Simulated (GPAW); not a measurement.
Crystal: K2S.

```
CELL_PARAMETERS angstrom
0.00000 3.70694 3.70694
3.70694 0.00000 3.70694
3.70694 3.70694 0.00000
ATOMIC_POSITIONS crystal
K 0.25000 0.25000 0.25000
K 0.75000 0.75000 0.75000
S 0.00000 0.00000 0.00000
```

The cell is a database's computed one.

| Property | Result |
| --- | --- |
| Program | GPAW 26.7.0 |
| Task | single point |
| Functional | PBE |
| Potentials or basis | GPAW PAW data sets (gpaw-data 1.2.1) |
| Cutoff | 600 eV |
| Basis | pw |
| k mesh | 6 × 6 × 6 |
| Occupations | fermi-dirac, width 0.05 eV |
| Spin | no spin polarisation |

On this cell: pressure 0.3 GPa; largest force zero by symmetry; band gap on the k mesh 2.37 eV, indirect (least direct gap 2.56 eV).

The same run follows on a disturbed copy (atoms moved at random, drawn with an rms of 0.05 Å):

```
K S
1.0
     0.00000    3.70694    3.70694
     3.70694    0.00000    3.70694
     3.70694    3.70694    0.00000
K S
2 1
Direct
  0.25583 0.23884 0.25856
  0.74806 0.75261 0.75736
  0.99121 0.01335 0.00183
```

What does the disturbed cell give?

The energy moves by +2.9 meV/atom; pressure 0.4 GPa; largest force 0.164 eV/Å; band gap on the k mesh 2.37 eV, indirect (least direct gap 2.55 eV).

Forces in eV/Å, atoms in the order of the input:
```
K    0.092 -0.100  0.038
K   -0.004 -0.032  0.006
S   -0.088  0.131 -0.043
```

Stress tensor (GPa, compression positive):
```
 0.39  0.02 -0.06
 0.02  0.38  0.08
-0.06  0.08  0.39
```

A k mesh can miss the band edges.

Of two timed runs behind this (PBE single point; inputs of 3 atoms), the shorter needed 26 s of wall time and the longer 2.4 min, on one thread of Intel Xeon Platinum 8259CL (Skylake/Cascade Lake). The hosts were shared with other jobs, which can slow a run.
